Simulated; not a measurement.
The cell is COD entry 1523308, as deposited and not checked against the literature; nothing was relaxed.

An input for YPb3: DFT, PBE, all-electron LAPW, scalar-relativistic.

```yaml
crystal:
  lattice:
    - [4.823, 0.0, 0.0]
    - [0.0, 4.823, 0.0]
    - [0.0, 0.0, 4.823]
  atoms:
    - { symbol: "Y", position: [0.0, 0.0, 0.0] }
    - { symbol: Pb, position: [0.0, 0.5, 0.5] }
    - { symbol: Pb, position: [0.5, 0.0, 0.5] }
    - { symbol: Pb, position: [0.5, 0.5, 0.0] }
kpoints:
  mp_grid: { grid: [8, 8, 8] }
  band_path:
    path:
      - [0.0, 0.0, 0.0]
      - [0.0, 0.5, 0.0]
      - [0.5, 0.5, 0.0]
      - [0.0, 0.0, 0.0]
      - [0.5, 0.5, 0.5]
      - [0.0, 0.5, 0.0]
      - [0.5, 0.5, 0.5]
      - [0.5, 0.5, 0.0]
    npoints: 8
scf:
  occupations: { method: fermi_dirac, width: 0.08 }
hamiltonian:
  xc: pbe
  pseudopotentials: { kind: all_electron, lapw: { basis_error: 0.0005 } }
output:
  forces: true
  stress: true
  eigenvalues: true
  fatbands: true
  populations: true
  dos: { projected: true, de: 0.2, e_range: [-14, 8] }
```

Set-up and iterations as logged by the program (the results part is left out, to be predicted):

```
Y: projections on atomic orbitals take those of the free atom 1s2 2s2 2p6 3s2 3p6 3d10 4s2 4p6 4d1 5s2, of charge +0.00 (hamiltonian.pseudopotentials.projection_atoms)
Pb: projections on atomic orbitals take those of the free atom 1s2 2s2 2p6 3s2 3p6 3d10 4s2 4p6 4d10 4f14 5s2 5p6 5d10 6s2 6p2, of charge +0.00 (hamiltonian.pseudopotentials.projection_atoms)
LAPW: plane waves up to 6.841 Å⁻¹, error target 5.0e-4 eV per atom; small_component_spin mean_spin; Y in spheres of 1.705 Å, 21 of its electrons in bands, Dirac shells []; Pb in spheres of 1.705 Å, 36 of its electrons in bands, Dirac shells []
Engine: dft
Pseudopotentials: kind: all_electron
Pseudopotential: Y, LAPW, valence charge 21, Koelling and Harmon's equation, gaussian nucleus
Pseudopotential: Pb, LAPW, valence charge 36, Koelling and Harmon's equation, gaussian nucleus
Functional definition: PBE
  parameter kappa = 0.804
  parameter beta = 0.06672455060314922
  exchange = pbe_x(kappa = kappa, mu = beta*pi^2/3)
  correlation = pbe_c(beta = beta)
Crystal: 4 atoms, lattice volume = 112.189 Å³
Basis set: ecut = 178.30669324116528 eV, 619 PW (Γ), exchange–correlation at level 2
Bands: 78, of which v1, the nominal top of the filled ones, is band 65 counted from 1 (64 counted from 0)
Symmetry: 48 space group operations
Space group: Pm-3m (ITA 221), of the structure as read, at distance tolerance 4.8e-5 Å
k-points: 35 of 512
Non-local potential: Y, projectors of the file, none
Non-local potential: Pb, projectors of the file, none
Initial density: superposition of atomic densities (chi_scale 0.1, normalization cell, long waves kept (reshape's long-wave potential 0.00 eV rms))
Initial wavefunctions: plane waves of lowest kinetic energy (no species holds an atomic orbital)
Functional: x = pbe(κ = 0.804, μ = 0.2195149727645171), c = pbe(β = 0.06672455060314922)
iter 1 solved again at ethr=1.01e-4 eV; its pass at ethr=1.00e-1 eV (dr2=1.30e-1 eV) is discarded
SCF iter   1: F=—  HF=-1796320.390911 eV  |F-HF|=—  |Δ(HF+E_count)|=         —  Δρ=8.21e-3  dr2=1.30e-1  ethr=1.01e-4  ⟨swp⟩=3.1  Hψ=16950  notcnv=0
SCF iter   2: F=—  HF=-1796320.288337 eV  |F-HF|=—  |Δ(HF+E_count)|=   1.03e-1  Δρ=5.90e-3  dr2=7.68e-2  ethr=1.01e-4  ⟨swp⟩=2.0  Hψ=8165  notcnv=0
SCF iter   3: F=—  HF=-1796320.275567 eV  |F-HF|=—  |Δ(HF+E_count)|=   1.28e-2  Δρ=3.79e-3  dr2=3.50e-2  ethr=5.95e-5  ⟨swp⟩=2.0  Hψ=8159  notcnv=0
SCF iter   4: F=—  HF=-1796320.272721 eV  |F-HF|=—  |Δ(HF+E_count)|=   2.85e-3  Δρ=2.19e-3  dr2=1.31e-2  ethr=2.71e-5  ⟨swp⟩=2.0  Hψ=7853  notcnv=0
iter 5 solved again at ethr=6.71e-7 eV; its pass at ethr=1.01e-5 eV (dr2=8.65e-4 eV) is discarded
SCF iter   5: F=—  HF=-1796320.271562 eV  |F-HF|=—  |Δ(HF+E_count)|=         —  Δρ=6.20e-4  dr2=8.65e-4  ethr=6.71e-7  ⟨swp⟩=2.0  Hψ=13562  notcnv=0
the basis was enlarged: its passes take 310.2 KiB over the memory plan, 1 of 1 planned eigensolver slots
SCF iter   6: F=—  HF=-1796320.271459 eV  |F-HF|=—  |Δ(HF+E_count)|=   1.04e-4  Δρ=2.97e-4  dr2=1.98e-4  ethr=6.71e-7  ⟨swp⟩=2.0  Hψ=8166  notcnv=0
SCF iter   7: F=—  HF=-1796320.271419 eV  |F-HF|=—  |Δ(HF+E_count)|=   3.99e-5  Δρ=1.94e-4  dr2=6.13e-5  ethr=1.54e-7  ⟨swp⟩=2.0  Hψ=8168  notcnv=0
SCF iter   8: F=—  HF=-1796320.271443 eV  |F-HF|=—  |Δ(HF+E_count)|=   2.40e-5  Δρ=6.79e-5  dr2=2.09e-5  ethr=4.75e-8  ⟨swp⟩=2.8  Hψ=8216  notcnv=0
SCF iter   9: F=—  HF=-1796320.271437 eV  |F-HF|=—  |Δ(HF+E_count)|=   5.25e-6  Δρ=2.45e-5  dr2=2.43e-6  ethr=1.62e-8  ⟨swp⟩=2.0  Hψ=8167  notcnv=0
SCF iter  10: F=—  HF=-1796320.271437 eV  |F-HF|=—  |Δ(HF+E_count)|=   2.93e-7  Δρ=1.27e-5  dr2=6.60e-7  ethr=1.88e-9  ⟨swp⟩=2.0  Hψ=8167  notcnv=0
SCF iter  11: F=-1796320.271437 eV  HF=-1796320.271437 eV  |F-HF|=1.06e-7  |Δ(HF+E_count)|=   1.35e-7  Δρ=4.16e-6  dr2=4.30e-8  ethr=5.12e-10  ⟨swp⟩=2.0  Hψ=8167  notcnv=0
```

Spin polarisation is left out, and whether a magnetic state lies lower isn't shown here.

(1) What pressure will this run report?

(2) Is there a band gap?

## Answers

(1) 2.58 GPa (positive in compression).

(2) none: with an odd electron count and no spin polarisation the bands can't all be full, a metal in this set-up (spin order or a larger cell could open a gap).

The run behind this (4 atoms in its input) took 2 min of wall time on one thread (processor not recorded). The program was a development build.
